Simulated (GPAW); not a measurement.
The system is CdSe (Cadmoselite).

```
Cd Se
1.0
     4.30000    0.00000    0.00000
    -2.15000    3.72391    0.00000
     0.00000    0.00000    7.02000
Cd Se
2 2
Direct
  0.66667 0.33333 0.50000
  0.33333 0.66667 0.00000
  0.66667 0.33333 0.88500
  0.33333 0.66667 0.38500
```

* Program: GPAW 26.7.0
* Task: relaxation of cell and atoms
* Functional: PBEsol
* Dispersion: D3
* Potentials or basis: PAW data sets generated in the run's folder for this functional
* Cutoff: 600 eV
* Basis: pw
* k mesh: 5 × 5 × 3
* Occupations: fermi-dirac, width 0.05 eV
* Spin: no spin polarisation

At the start: pressure -1.8 GPa; volume 28.10 Å³/atom.

Problem. How do energy, volume and symmetry change on relaxing?

Solution. Over 7 steps the energy falls by 10.2 meV/atom and the volume is 27.12 Å³/atom (-3.5 %); space group P6_3mc (No. 186, to 0.05 Å).

Step by step:
| step | energy change (eV) | largest force (eV/Å) | pressure (GPa) | volume (Å³) |
| --- | --- | --- | --- | --- |
| 1 | 0.0000 | 0.2521 | -1.78 | 112.41 |
| 2 | -0.0085 | 0.2231 | -1.64 | 112.03 |
| 3 | -0.0369 | 0.1393 | -0.06 | 108.66 |
| 4 | -0.0395 | 0.0266 | -0.43 | 109.34 |
| 5 | -0.0398 | 0.0309 | -0.34 | 109.17 |
| 6 | -0.0406 | 0.0186 | -0.03 | 108.56 |
| 7 | -0.0407 | 0.0040 | 0.01 | 108.49 |

Final structure:
```
Cd Se
1.0
     4.26114    0.00000    0.00000
    -2.13057    3.69026    0.00000
     0.00000    0.00000    6.89911
Cd Se
2 2
Direct
  0.66667 0.33333 0.50368
  0.33333 0.66667 0.00368
  0.66667 0.33333 0.88132
  0.33333 0.66667 0.38132
```

Caveat: the real-space grid changes only in steps as the cell moves.

A run of the PBEsol+D3 cell relaxation behind this (4 atoms in its input) took 93 s (wall time) on one thread of Intel Xeon 6975P-C (Granite Rapids). The host was shared with other jobs, which can slow a run.
